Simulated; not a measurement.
# CrB (Cmcm): equation of state

How stiff is CrB in PBE, and what volume does it want? The cell is scaled to several volumes.

All numbers are computed with an electronic-structure code; they aren't measurements. Logs are shortened: lines on timing, memory, paths and dates and some standing lists are left out, and cuts for length are marked.

## (1) Starting point

It takes space group Cmcm (No. 63, orthorhombic). Conventional cell: a = 2.969 Å, b = 7.858 Å, c = 2.932 Å, α = 90.00°, β = 90.00°, γ = 90.00°. Around Cr (site symmetry m2m) lie 7 B at 2.18 to 2.28 Å. B (site symmetry m2m) has 2 B at 1.79 Å as nearest neighbours.

## (2) Single point, PBE, collinear spin, ferromagnetic start, 8.04 Å³/atom (volume scaled by 0.94)

input.yaml reads:

```yaml
crystal:
  lattice:
    - [1.4541955784, -3.8487938211, 0.0]
    - [1.4541955784, 3.8487938211, 0.0]
    - [0.0, 0.0, 2.8721464708]
  atoms:
    - { symbol: Cr, position: [0.1445, 0.8555, 0.25], spin: 3.0 }
    - { symbol: Cr, position: [0.8555, 0.1445, 0.75], spin: 3.0 }
    - { symbol: B, position: [0.435, 0.565, 0.25] }
    - { symbol: B, position: [0.565, 0.435, 0.75] }
hamiltonian:
  xc: pbe
  pseudopotentials: { kind: paw }
magnetization:
  spin_polarized: true
kpoints:
  mp_grid: { grid: [10, 10, 9] }
scf:
  occupations: { method: fermi_dirac, width: 0.05 }
output:
  forces: true
  stress: true
  eigenvalues: true
  write_density: true
  write_potential: true
  elf: true
  volumetric_format: npy
```

Potentials or basis: built-in PAW.

Launch:

```bash
$ dft run input.yaml --threads 2 --pin off --max-ram 5120MiB --backend cpu --events-out ev --progress --plain --runs-dir out
```

The log of the run:

```text
Warning: RAYON_NUM_THREADS=2 ignored (pool sized by the plan → 2); use --threads N
Engine: dft, x86_64-unknown-linux-gnu
Pseudopotentials: kind: paw
Pseudopotential: Cr, paw, valence charge 14, recommended cutoff 420 eV (normal), Cr.paw
Pseudopotential: B, paw, valence charge 3, recommended cutoff 420 eV (normal), B.paw
Functional definition: PBE
  parameter kappa = 0.804
  parameter beta = 0.06672455060314922
  exchange = pbe_x(kappa = kappa, mu = beta*pi^2/3)
  correlation = pbe_c(beta = beta)
Crystal: 4 atoms, lattice volume = 32.150 Å³
Basis set: ecut = 420 eV, 625 PW (Γ), exchange–correlation on 60×60×40 points (8 copies of the dense FFT grid, shifted against one another)
Bands: 24, of which v1, the nominal top of the filled ones, is band 17 counted from 1 (16 counted from 0)
Symmetry: 8 space group operations
Space group: Cmcm (ITA 63), of the structure as read, at distance tolerance 3.2e-5 Å
Magnetic group: BNS 63.457 (UNI 555), of the structure as read, at distance tolerance 3.2e-5 Å
k-points: 155 of 900
Non-local potential: Cr, projectors of the file, l = 0: 3, l = 1: 2, l = 2: 3, l = 3: 1
Non-local potential: B, projectors of the file, l = 0: 2, l = 1: 2, l = 2: 1
PAW form: soft (Blöchl's): semilocal exchange-correlation on the pseudo side does not see the compensation charge
PAW one-centre angular grid: Cr, 590 points (default); XC on 64 Gauss nodes
PAW one-centre angular grid: B, 110 points (default); XC on 64 Gauss nodes
Initial density: superposition of atomic densities (chi_scale 0.1, normalization cell)
Starting moments: Σ|m| = 6 μB on 2 of 4 sites
Initial wavefunctions: pseudopotential atomic-orbital guess
Functional: x = pbe(κ = 0.804, μ = 0.2195149727645171), c = pbe(β = 0.06672455060314922)
SCF iter   1: F=—  HF=-7081.511372 eV  |F-HF|=—  |Δ(HF+E_count)|=         —  Δρ=3.22e-1 (↑3.22e-1 ↓9.70e-2)  dr2=3.55e1  dr2_m=9.76e0  M=0.505 μB ∫|m|=0.728 μB  β_m=0.30  ethr=3.10e-3  ⟨swp⟩=5.6  Hψ=27905  notcnv=0
Mixer restart at iter 1: flushing history
preconditioner: auto → Kerker (q_TF=auto, 2.754 Å⁻¹)  [metal: Δε(μ)=0.011 eV  Ē_g=9.144 eV  σ=0.050 eV  W_gap=0.05  n_scr=12 (ndim 8)  ℏωp=27.8 eV  f_vac=0.000  D(μ)=1.82/eV (n_scr^D=20)]
spin=Collinear: Kerker preconditioning applied to the charge; magnetization (m = ρ↑ − ρ↓) channel mixes plain (no charge-response kernel on spin).
SCF iter   2: F=—  HF=-7072.741147 eV  |F-HF|=—  |Δ(HF+E_count)|=    8.77e0  Δρ=1.88e-1 (↑1.88e-1 ↓8.30e-2)  dr2=9.46e0  dr2_m=4.66e0  M=0.544 μB ∫|m|=0.714 μB  β_m=0.49  ethr=3.10e-3  ⟨swp⟩=3.0  Hψ=18729  notcnv=0  defer=297
SCF iter   3: F=—  HF=-7069.050664 eV  |F-HF|=—  |Δ(HF+E_count)|=    3.69e0  Δρ=5.10e-2 (↑3.96e-2 ↓5.10e-2)  dr2=1.73e-1  dr2_m=5.31e-1  M=0.350 μB ∫|m|=0.450 μB  β_m=0.71  ethr=3.10e-3  ⟨swp⟩=3.4  Hψ=16466  notcnv=0  defer=164
SCF iter   4: F=—  HF=-7069.399690 eV  |F-HF|=—  |Δ(HF+E_count)|=   3.49e-1  Δρ=1.12e-2 (↑3.74e-3 ↓1.12e-2)  dr2=4.70e-2  dr2_m=1.20e-2  M=0.065 μB ∫|m|=0.105 μB  β_m=0.85  ethr=5.09e-4  ⟨swp⟩=2.7  Hψ=17077  notcnv=0  defer=62
SCF iter   5: F=—  HF=-7069.389756 eV  |F-HF|=—  |Δ(HF+E_count)|=   9.93e-3  Δρ=1.68e-3 (↑8.87e-4 ↓1.68e-3)  dr2=1.94e-3  dr2_m=6.69e-5  M=0.007 μB ∫|m|=0.012 μB  β_m=0.85  ethr=1.38e-4  ⟨swp⟩=2.0  Hψ=12368  notcnv=0  defer=60
SCF iter   6: F=—  HF=-7069.390928 eV  |F-HF|=—  |Δ(HF+E_count)|=   1.17e-3  Δρ=2.22e-3 (↑2.22e-3 ↓1.78e-3)  dr2=4.14e-3  dr2_m=1.64e-5  M=0.003 μB ∫|m|=0.006 μB  β_m=0.93  ethr=5.72e-6  ⟨swp⟩=2.0  Hψ=14822  notcnv=0  defer=60
SCF iter   7: F=—  HF=-7069.391279 eV  |F-HF|=—  |Δ(HF+E_count)|=   3.51e-4  Δρ=1.13e-3 (↑1.13e-3 ↓4.89e-4)  dr2=6.66e-4  dr2_m=3.95e-5  M=0.004 μB ∫|m|=0.005 μB  β_m=0.94  ethr=5.72e-6  ⟨swp⟩=2.5  Hψ=10912  notcnv=0  defer=60
SCF iter   8: F=—  HF=-7069.391344 eV  |F-HF|=—  |Δ(HF+E_count)|=   6.49e-5  Δρ=3.49e-4 (↑3.49e-4 ↓1.25e-4)  dr2=2.15e-5  dr2_m=1.45e-5  M=0.002 μB ∫|m|=0.003 μB  β_m=0.97  ethr=1.96e-6  ⟨swp⟩=2.5  Hψ=10588  notcnv=0  defer=60
SCF iter   9: F=—  HF=-7069.391353 eV  |F-HF|=—  |Δ(HF+E_count)|=   9.43e-6  Δρ=4.18e-5 (↑4.18e-5 ↓1.51e-5)  dr2=6.49e-7  dr2_m=1.19e-7  M=0.000 μB ∫|m|=0.000 μB  β_m=0.99  ethr=6.32e-8  ⟨swp⟩=2.2  Hψ=10097  notcnv=0  defer=60
SCF iter  10: F=—  HF=-7069.391353 eV  |F-HF|=—  |Δ(HF+E_count)|=   8.74e-9  Δρ=2.05e-6 (↑1.77e-6 ↓2.05e-6)  dr2=1.56e-9  dr2_m=2.18e-10  M=-0.000 μB ∫|m|=0.000 μB  β_m=0.89  ethr=1.91e-9  ⟨swp⟩=2.2  Hψ=10719  notcnv=0  defer=60
SCF iter  11: F=-7069.391353 eV  HF=-7069.391353 eV  |F-HF|=1.22e-9  |Δ(HF+E_count)|=   1.07e-9  Δρ=1.02e-6 (↑9.03e-7 ↓1.02e-6)  dr2=1.41e-9  dr2_m=1.24e-11  M=0.000 μB ∫|m|=0.000 μB  ethr=4.60e-12  ⟨swp⟩=5.2  Hψ=35922  notcnv=0
SCF 1 converged in 11 iterations: F = -7069.391353 eV  dr2 = 1.41e-9
WARN: the starting moments were not kept: the SCF closed with an absolute magnetisation of 7.0e-6 μB, where they sum to 6 μB in size (2 sites). That is at most 0.1 of that sum. Measured as dr2_m measures the in/out step, that magnetisation stands 1.9e-11 eV from none, at or under the dr2_threshold of 1.0e-7 eV: it is no larger than a step whose dr2_m would equal this threshold. The system may hold no moment; this SCF shows only that its start led to no more than that. To try another start: raise the starting moments (crystal.atoms[].spin, magnetization.per_species, magnetization.initial_magnetization, or on a non-collinear deck that types none of these the spinor_matrix: blocks that start its atoms; where the total moment is fixed, keep their sum and leave initial_magnetization as it is; typed ones take the place of any that the run laid by itself, positive ones on a crystal's lanthanoids without a Hubbard term where scf.initial_density.shell_occupations: [] is typed) or, if the notice of its spin-set hold's release reads "site moments contracting" or "site moments show no strong build", lengthen the hold (scf.mixing.spin_hold: { on: { confirm: 4 } }). Each may lead to a state that holds a moment. A second SCF, from the converged charge density, with the starting moments and any scf.initial_density.shell_occupations laid on it anew, would have followed, and was not run: the deck does not ask for one (magnetization.retry_lost_moments is false, the default). To let it run, set magnetization.retry_lost_moments: true and run the deck again, where that key's refused combinations let it; where memory then withholds it, that run's warning says so.
SCF converged after 11 iterations
Magnetization: 0.0000 μB (17.0000 up, 17.0000 down)
Absolute magnetization: 0.0000 μB (∫|ρ↑−ρ↓|, with the PAW one-centre terms)
Spin contamination: 0.0000 ħ² per cell (⟨S²⟩ above its minimum at these occupations)
Per-site moments (μB) at R_I (Å): [(2.3329862588796834e-6, 0.8800360478872884), (2.3329862590154276e-6, 0.8800360478872884), (-1.5437024922843012e-7, 0.7220140103755911), (-1.5437024924150622e-7, 0.7220140103755911)]
Free energy (F): -7069.391353 eV
Harris-Foulkes:  -7069.391353 eV  (|F-HF|=1.22e-9)
Internal energy: -7069.370403 eV  (E = F + TS)
E sigma→0 (E₀):  -7069.380878 eV
Entropy (-TS):   -0.020951 eV (-5.238 meV/atom)
Fermi energy:    19.023543 eV
--- Per-component energies (eV) ---
  E_band       = -243.702326
  E_kinetic    = 794.704563
  E_local      = -2566.113198  (includes V_loc(G=0)·N_el)
  E_nonlocal   = 179.278630
  E_hartree    = 1136.277673
  E_xc         = -349.202582
  E_vxc        = -440.195055  (∫ρ·V_xc dr)
  E_paw        = -2547.133021  (= ΣΔE_a)
  E_vpaw       = -483.931136  (= ΣTr[D̂ρ^β])
  E_aug_tail   = 0.000612  (compensation charges beyond the density's cutoff)
  E_ewald      = -3717.183080
  E_smearing   = -0.020951  (= −TS)
  E_closure    = 0.000000  (closes the sum)
  Σ components = -7069.391353   (vs F -7069.391353, Δ=0.00e0)
--- Forces (eV/Å), atoms counted from 1 ---
  atom   1  Cr     0.00000000    -0.21897569    -0.00000000
  atom   2  Cr     0.00000000     0.21897569     0.00000000
  atom   3  B      0.00000000     0.08903523     0.00000000
  atom   4  B      0.00000000    -0.08903523    -0.00000000
  max |Σ_I F_I| component: 5.55e-17 eV/Å
--- Stress (GPa, compression-positive) ---
       10.107304       0.000000       0.000000
        0.000000      15.257391       0.000000
        0.000000       0.000000      13.333618
  P = ⅓ Tr σ = 12.8994 GPa (128.994 kbar)
--- Band table (eV; the first three rows and the last of 310) ---
  k-point 0 ↑: bands = ["-53.0024", "-52.8651", "-24.5620", "-24.3575", "-24.3490", "-24.2159", "-24.1049", "-24.0746", "5.4343", "11.6235", "14.9807", "15.1762", "15.4567", "15.6744", "17.1256", "18.1638", "18.7301", "18.8473", "19.3828", "19.6905", "20.2606", "23.2551", "24.1127", "24.9085"]
  k-point 1 ↑: bands = ["-52.9965", "-52.8674", "-24.5464", "-24.3710", "-24.3428", "-24.2178", "-24.1320", "-24.0862", "5.6273", "11.7877", "14.3062", "15.0949", "15.3600", "16.1095", "16.9610", "17.7772", "18.8889", "18.9001", "19.4426", "19.6855", "20.3687", "23.2207", "24.1699", "25.4364"]
  k-point 2 ↑: bands = ["-52.9801", "-52.8748", "-24.5029", "-24.4023", "-24.3259", "-24.2238", "-24.2016", "-24.1207", "6.1908", "12.1393", "13.0162", "15.1697", "15.3883", "16.3675", "16.5042", "16.9542", "19.1253", "19.2947", "19.5885", "19.7161", "20.6417", "22.9969", "24.3699", "26.5277"]
  k-point 154 ↓: bands = ["-52.9232", "-52.9143", "-24.5971", "-24.5859", "-24.2846", "-24.2458", "-24.1095", "-24.1025", "8.7175", "9.8687", "13.1887", "14.2670", "16.2284", "16.3761", "16.6102", "17.1732", "18.0245", "18.6281", "19.2561", "19.5852", "20.4346", "20.6707", "25.6580", "26.4893"]
```

It took 8.9 s on 2 threads of AMD EPYC 7B13 (Zen 3), shared host; peak memory 0.55 GiB.

Results:

```yaml
Free_energy: -7069.3914 eV
Pressure: 12.9 GPa
Largest_force: 0.219 eV/Å
Band_gap_on_the_k_mesh: none (metal or under the smearing width)
Net_moment: 0.00 μB per cell
Absolute_moment: 0.00 μB per cell
```

Caveat: the starting moments collapsed, and a magnetic state may lie lower; the starting moments weren't kept.

## (3) Single point, PBE, collinear spin, ferromagnetic start, 8.21 Å³/atom (volume scaled by 0.96)

Changes to input.yaml since step 2:

```diff
@@ -2,5 +2,5 @@
   lattice:
-    - [1.4541955784, -3.8487938211, 0.0]
-    - [1.4541955784, 3.8487938211, 0.0]
-    - [0.0, 0.0, 2.8721464708]
+    - [1.4644367297, -3.875898896, 0.0]
+    - [1.4644367297, 3.875898896, 0.0]
+    - [0.0, 0.0, 2.8923735208]
   atoms:
```

Potentials or basis: built-in PAW.

Launch:

```bash
$ dft run input.yaml --threads 2 --pin off --max-ram 5120MiB --backend cpu --events-out ev --progress --plain --runs-dir out
```

Wall time 9.5 s (2 threads of AMD EPYC 7B13 (Zen 3), shared host); peak memory 0.55 GiB.

The run converged. Its results:

- Free energy: -7069.4308 eV
- Pressure: 5.7 GPa
- Largest force: 0.142 eV/Å
- Band gap on the k mesh: none (metal or under the smearing width)
- Net moment: 0.00 μB per cell
- Absolute moment: 0.00 μB per cell

Caveat: the starting moments collapsed, and a magnetic state may lie lower; the starting moments weren't kept.

## (4) Single point, PBE, collinear spin, ferromagnetic start, 8.38 Å³/atom (volume scaled by 0.98)

Changes to input.yaml since step 3:

```diff
@@ -2,5 +2,5 @@
   lattice:
-    - [1.4644367297, -3.875898896, 0.0]
-    - [1.4644367297, 3.875898896, 0.0]
-    - [0.0, 0.0, 2.8923735208]
+    - [1.4745366125, -3.9026300779, 0.0]
+    - [1.4745366125, 3.9026300779, 0.0]
+    - [0.0, 0.0, 2.9123215547]
   atoms:
@@ -23,5 +23 @@
   eigenvalues: true
-  write_density: true
-  write_potential: true
-  elf: true
-  volumetric_format: npy
```

Launch:

```bash
$ dft run input.yaml --threads 2 --pin off --max-ram 5120MiB --backend cpu --events-out ev --progress --plain --runs-dir out
```

It took 8.6 s on 2 threads of AMD EPYC 7B13 (Zen 3), shared host; peak memory 0.54 GiB.

The run converged. Its results:

```yaml
Free_energy: -7069.4410 eV
Pressure: -0.8 GPa
Largest_force: 0.071 eV/Å
Band_gap_on_the_k_mesh: none (metal or under the smearing width)
Net_moment: 0.00 μB per cell
Absolute_moment: 0.00 μB per cell
```

Caveat: the starting moments collapsed, and a magnetic state may lie lower; the starting moments weren't kept.

## (5) Single point, PBE, collinear spin, ferromagnetic start, 8.55 Å³/atom

Changes to input.yaml since step 4:

```diff
@@ -2,5 +2,5 @@
   lattice:
-    - [1.4745366125, -3.9026300779, 0.0]
-    - [1.4745366125, 3.9026300779, 0.0]
-    - [0.0, 0.0, 2.9123215547]
+    - [1.4845, -3.929, 0.0]
+    - [1.4845, 3.929, 0.0]
+    - [0.0, 0.0, 2.932]
   atoms:
```

Launch:

```bash
$ dft run input.yaml --threads 2 --pin off --max-ram 5120MiB --backend cpu --events-out ev --progress --plain --runs-dir out
```

Run time: 8.6 s. Hardware: 2 threads of AMD EPYC 7B13 (Zen 3), shared host; peak memory 0.54 GiB.

It converged, with:

```
Free energy            : -7069.4248 eV
Pressure               : -6.7 GPa
Largest force          : 0.049 eV/Å
Band gap on the k mesh : none (metal or under the smearing width)
Net moment             : 0.00 μB per cell
Absolute moment        : 0.00 μB per cell
```

Caveat: the starting moments collapsed, and a magnetic state may lie lower; the starting moments weren't kept.

## (6) Single point, PBE, collinear spin, ferromagnetic start, 8.72 Å³/atom (volume scaled by 1.02)

Changes to input.yaml since step 5:

```diff
@@ -2,5 +2,5 @@
   lattice:
-    - [1.4845, -3.929, 0.0]
-    - [1.4845, 3.929, 0.0]
-    - [0.0, 0.0, 2.932]
+    - [1.4943314123, -3.9550206259, 0.0]
+    - [1.4943314123, 3.9550206259, 0.0]
+    - [0.0, 0.0, 2.9514177844]
   atoms:
```

Potentials or basis: built-in PAW.

Launch:

```bash
$ dft run input.yaml --threads 2 --pin off --max-ram 5120MiB --backend cpu --events-out ev --progress --plain --runs-dir out
```

Run time: 8.8 s. Hardware: 2 threads of AMD EPYC 7B13 (Zen 3), shared host; peak memory 0.55 GiB.

Results (log left out):

| Item | Value |
| --- | --- |
| Free energy | -7069.3850 eV |
| Pressure | -11.9 GPa |
| Largest force | 0.090 eV/Å |
| Band gap on the k mesh | none (metal or under the smearing width) |
| Net moment | 0.00 μB per cell |
| Absolute moment | 0.00 μB per cell |

Caveat: the starting moments collapsed, and a magnetic state may lie lower; the starting moments weren't kept.

## (7) Single point, PBE, collinear spin, ferromagnetic start, 8.89 Å³/atom (volume scaled by 1.04)

Changes to input.yaml since step 6:

```diff
@@ -2,5 +2,5 @@
   lattice:
-    - [1.4943314123, -3.9550206259, 0.0]
-    - [1.4943314123, 3.9550206259, 0.0]
-    - [0.0, 0.0, 2.9514177844]
+    - [1.504035135, -3.9807032976, 0.0]
+    - [1.504035135, 3.9807032976, 0.0]
+    - [0.0, 0.0, 2.970583372]
   atoms:
@@ -23 +23,5 @@
   eigenvalues: true
+  write_density: true
+  write_potential: true
+  elf: true
+  volumetric_format: npy
```

Launch:

```bash
$ dft run input.yaml --threads 2 --pin off --max-ram 5120MiB --backend cpu --events-out ev --progress --plain --runs-dir out
```

It took 11 s on 2 threads of AMD EPYC 7B13 (Zen 3), shared host; peak memory 0.55 GiB.

The run converged. Its results:

| Item | Value |
| --- | --- |
| Free energy | -7069.3237 eV |
| Pressure | -16.7 GPa |
| Largest force | 0.130 eV/Å |
| Band gap on the k mesh | none (metal or under the smearing width) |
| Net moment | 0.00 μB per cell |
| Absolute moment | 0.00 μB per cell |

Caveat: the starting moments collapsed, and a magnetic state may lie lower; the starting moments weren't kept.

## (8) Single point, PBE, collinear spin, ferromagnetic start, 9.06 Å³/atom (volume scaled by 1.06)

Changes to input.yaml since step 7:

```diff
@@ -2,5 +2,5 @@
   lattice:
-    - [1.504035135, -3.9807032976, 0.0]
-    - [1.504035135, 3.9807032976, 0.0]
-    - [0.0, 0.0, 2.970583372]
+    - [1.5136152349, -4.0060587793, 0.0]
+    - [1.5136152349, 4.0060587793, 0.0]
+    - [0.0, 0.0, 2.9895047953]
   atoms:
```

Launch:

```bash
$ dft run input.yaml --threads 2 --pin off --max-ram 5120MiB --backend cpu --events-out ev --progress --plain --runs-dir out
```

Wall time 11 s (2 threads of AMD EPYC 7B13 (Zen 3), shared host); peak memory 0.55 GiB.

It converged, with:

```
Free energy            : -7069.2432 eV
Pressure               : -21.0 GPa
Largest force          : 0.169 eV/Å
Band gap on the k mesh : none (metal or under the smearing width)
Net moment             : 0.00 μB per cell
Absolute moment        : 0.00 μB per cell
```

Caveat: the starting moments collapsed, and a magnetic state may lie lower; the starting moments weren't kept.

## (9) Equation of state, PBE, collinear spin, ferromagnetic start

Potentials or basis: built-in PAW.

This step only gathers the single runs of the series.

Results:

```yaml
Equilibrium_volume: 8.36 Å³/atom
Bulk_modulus_at_fixed_shape_and_positions: 305 GPa
Pressure_derivative_of_the_bulk_modulus: 4.1
```

Energy against volume, from the lowest point:
```tsv
volume (Å³/atom)	energy (meV/atom)
8.038	12.40
8.209	2.55
8.380	0.00
8.551	4.04
8.722	14.00
8.893	29.32
9.064	49.44
```

Caveat: the cell was scaled at fixed shape and fractional positions, which overstates the stiffness of a crystal with free parameters, most of all of layers and chains.
